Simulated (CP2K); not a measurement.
Here is a CP2K 2026.2 calculation.

Contents of tic_bands.inp:

```
&GLOBAL
  PROJECT tic_bands
  RUN_TYPE ENERGY_FORCE
  PRINT_LEVEL LOW
&END GLOBAL
&FORCE_EVAL
  METHOD QS
  STRESS_TENSOR ANALYTICAL
  &DFT
    BASIS_SET_FILE_NAME BASIS_MOLOPT_UZH
    POTENTIAL_FILE_NAME POTENTIAL_UZH
    &MGRID
      CUTOFF 675
      REL_CUTOFF 60
      NGRIDS 5
    &END MGRID
    &QS
      METHOD GPW
      EPS_DEFAULT 1.0E-9
    &END QS
    &KPOINTS
      SCHEME MONKHORST-PACK 11 11 11
      GAMMA_CENTERED T
      SYMMETRY T
      SYMMETRY_BACKEND SPGLIB
    &END KPOINTS
    &SCF
      SCF_GUESS ATOMIC
      EPS_SCF 1.0E-6
      MAX_SCF 100
      ADDED_MOS 13
      CHOLESKY OFF
      EPS_EIGVAL 1.0E-7
      &DIAGONALIZATION ON
        ALGORITHM STANDARD
      &END DIAGONALIZATION
      &MIXING ON
        METHOD BROYDEN_MIXING
        ALPHA 0.4
        BETA 1.5
        NBUFFER 8
      &END MIXING
      &SMEAR ON
        METHOD FERMI_DIRAC
        ELECTRONIC_TEMPERATURE 1160.45
      &END SMEAR
    &END SCF
    &XC
      &XC_FUNCTIONAL
        &MGGA_X_R2SCAN
        &END MGGA_X_R2SCAN
        &MGGA_C_R2SCAN
        &END MGGA_C_R2SCAN
      &END XC_FUNCTIONAL
    &END XC
    &PRINT
      &KPOINTS ON
      &END KPOINTS
      &MULLIKEN ON
      &END MULLIKEN
      &MO ON
        ENERGIES T
        OCCUPATION_NUMBERS T
        &EACH
          QS_SCF 0
        &END EACH
        ADD_LAST NUMERIC
      &END MO
      &BAND_STRUCTURE
        FILE_NAME bands.bs
        ADDED_MOS 4
        &KPOINT_SET
          UNITS B_VECTOR
          NPOINTS 6
          SPECIAL_POINT GAMMA 0.00000000 0.00000000 0.00000000
          SPECIAL_POINT X 0.50000000 0.00000000 0.50000000
          SPECIAL_POINT W 0.50000000 0.25000000 0.75000000
          SPECIAL_POINT K 0.37500000 0.37500000 0.75000000
          SPECIAL_POINT GAMMA 0.00000000 0.00000000 0.00000000
          SPECIAL_POINT L 0.50000000 0.50000000 0.50000000
          SPECIAL_POINT U 0.62500000 0.25000000 0.62500000
          SPECIAL_POINT W 0.50000000 0.25000000 0.75000000
          SPECIAL_POINT L 0.50000000 0.50000000 0.50000000
          SPECIAL_POINT K 0.37500000 0.37500000 0.75000000
        &END KPOINT_SET
        &KPOINT_SET
          UNITS B_VECTOR
          NPOINTS 6
          SPECIAL_POINT U 0.62500000 0.25000000 0.62500000
          SPECIAL_POINT X 0.50000000 0.00000000 0.50000000
        &END KPOINT_SET
      &END BAND_STRUCTURE
    &END PRINT
  &END DFT
  &SUBSYS
    &CELL
      ABC 3.0627889610 3.0627889610 3.0627889610
      ALPHA_BETA_GAMMA 59.9999999997 60.0000000005 60.0000000004
      PERIODIC XYZ
    &END CELL
    &COORD
      SCALED
      Ti  0.0000000000 0.0000000000 0.0000000000
      C   0.5000000000 0.5000000000 0.5000000000
    &END COORD
    &KIND Ti
      BASIS_SET TZVP-MOLOPT-SCAN-GTH-q12
      POTENTIAL GTH-SCAN-q12
    &END KIND
    &KIND C
      BASIS_SET TZVP-MOLOPT-SCAN-GTH-q4
      POTENTIAL GTH-SCAN-q4
    &END KIND
    &PRINT
      &ATOMIC_COORDINATES ON
      &END ATOMIC_COORDINATES
      &CELL ON
      &END CELL
    &END PRINT
  &END SUBSYS
  &PRINT
    &FORCES ON
    &END FORCES
    &STRESS_TENSOR ON
    &END STRESS_TENSOR
  &END PRINT
&END FORCE_EVAL
```

Potentials or basis: POTENTIAL_UZH Ti GTH-SCAN-q12, C GTH-SCAN-q4; TZVP-MOLOPT-SCAN-GTH basis.

Run with:

```console
$ OMP_NUM_THREADS=2 cp2k.psmp -i tic_bands.inp -o tic_bands.out
```

(1) Predict the band gap on the k mesh.

(2) Predict the pressure.

(3) Estimate the Mulliken charges.

## Answers

(1) none (metal or under the smearing width).

(2) 0.4 GPa.

(3) Ti +2.24; C -2.24 e.

Caveat: the basis of atomic orbitals isn't converged, which shifts pressures, moduli and gaps.

Cost: the r2SCAN band structure behind this (2 atoms in its input) needed 3.3 min (wall time) on 2 threads of AMD EPYC 7R13 (Zen 3). The host was shared with other jobs, which can slow a run.
